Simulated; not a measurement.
## Dy on a Y site in YPO4: two starts of the same cell (charge -1)

Computed with a plane-wave PAW code (scalar-relativistic, PAW set soft_2): PBE+U (Dy 6 eV), collinear spin, 420 eV cutoff, k-mesh 2×2×2 shifted by half a step.

The host crystal:

```cif
data_structure
_symmetry_space_group_name_H-M 'P 1'
_symmetry_Int_Tables_number 1
_cell_length_a 5.7871
_cell_length_b 5.7871
_cell_length_c 5.7871
_cell_angle_alpha 105.879
_cell_angle_beta 105.879
_cell_angle_gamma 116.922
_cell_volume 147.28
loop_
_atom_site_label
_atom_site_type_symbol
_atom_site_fract_x
_atom_site_fract_y
_atom_site_fract_z
_atom_site_occupancy
Y1 Y 0.00000 0.00000 0.00000 1
Y2 Y 0.75000 0.25000 0.50000 1
P1 P 0.25000 0.75000 0.50000 1
P2 P 0.50000 0.50000 0.00000 1
O1 O 0.16512 0.33925 0.82587 1
O2 O 0.08925 0.76338 0.67413 1
O3 O 0.08925 0.41512 0.32587 1
O4 O 0.51338 0.33925 0.17413 1
O5 O 0.66075 0.48662 0.82587 1
O6 O 0.58488 0.91075 0.67413 1
O7 O 0.23662 0.91075 0.32587 1
O8 O 0.66075 0.83488 0.17413 1
```

The dopant sits at (0.000, 0.000, 0.000) in fractions of that cell, in a supercell of 24 atoms (matrix rows [[1,1,0],[0,1,1],[1,0,1]]). It takes 1 of 4 such atoms, so the crystal is heavily doped. The two runs start Dy with different moments and its neighbours at different distances; then the atoms relax.

| start | starting moment on Dy (μB) | final moment along the start's (μB) | moment of the cell (μB) | 4f electrons (Löwdin, with covalent weight) | nearest neighbours (Å) | gap on the mesh (eV) | carrier in a band of the host |
| --- | --- | --- | --- | --- | --- | --- | --- |
| first (2.34 to 2.40 Å to the neighbours) | 4 | 3.94 | 4.00 | 10.0 | 8 O at 2.37 to 2.47 | 1.18 | no |
| second (2.27 to 2.37 Å to the neighbours) | 5 | 3.94 | 4.00 | 10.0 | 8 O at 2.37 to 2.46 | 1.18 | no |

Q: Which start ends lower?

A: Neither: both end within 0.01 eV, with a moment that matches Dy2+ (4f10).

Caveats: open f or d shells may hold a state above the lowest; the supercell is small; one random start near the defect, so other minima are possible; a known weakness of the program can leave open 4f or 5f shells on a higher state.

Run times: 7 of the runs behind this took 0.74 s to 2.4 min of wall time each (median 65 s), on 8 threads of Arm Neoverse V1. Among them: PBE single point (24 atoms), 0.74 s; PBE cell relaxation (12 atoms), 21 s; PBE phonon run, 65 s; PBE+U relaxation (3 runs, 24 atoms), 1.7 to 2.4 min each. Launch command: `dft run input.yaml --threads 8 --pin off --max-ram 14336MiB --backend cpu --events-out ev --progress --plain --runs-dir out`. Each time covers all that its run computed. The machines were shared with other jobs. The program was a development build.
